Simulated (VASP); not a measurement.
Crystal: SrHI.

```
CELL_PARAMETERS angstrom
4.37100 0.00000 0.00000
0.00000 4.37100 0.00000
0.00000 0.00000 8.45000
ATOMIC_POSITIONS crystal
I 0.50000 0.00000 0.30000
I 0.00000 0.50000 0.70000
Sr 0.50000 0.00000 0.80000
Sr 0.00000 0.50000 0.20000
H 0.50000 0.50000 0.00000
H 0.00000 0.00000 0.00000
```

Base run:

| Quantity | Value |
| --- | --- |
| Program | VASP 6.6.1 |
| Functional | r2SCAN |
| Potentials or basis | VASP PAW PBE potentials, release 64 (I, Sr_sv, H) |
| Cutoff | 520 eV |
| k mesh | 6 × 6 × 4 |
| Occupations | gaussian, width 0.02 eV |
| Spin | no spin polarisation |

Its results: band gap on the k mesh 2.63 eV, direct.

Question: The run is repeated on the same cell with these changes: functional from r2SCAN to PBEsol. What comes out?

Answer: Band gap on the k mesh 2.08 eV, direct.

r2SCAN gives the wider gap, since meta-GGAs in the generalised Kohn-Sham scheme recover part of the derivative discontinuity.

Caveats: spin-orbit coupling is left out, which moves the levels of the heavy elements.

Wall time of the runs with 6 atoms in the input: PBEsol band structure, 69 s; r2SCAN band structure, 4 min. They ran on 2 MPI ranks of Intel Xeon 6975P-C (Granite Rapids). Launch command: `mpirun -np 2 vasp_std > vasp.out`. This isn't a like-for-like benchmark. The hosts were shared with other jobs, which can slow a run.
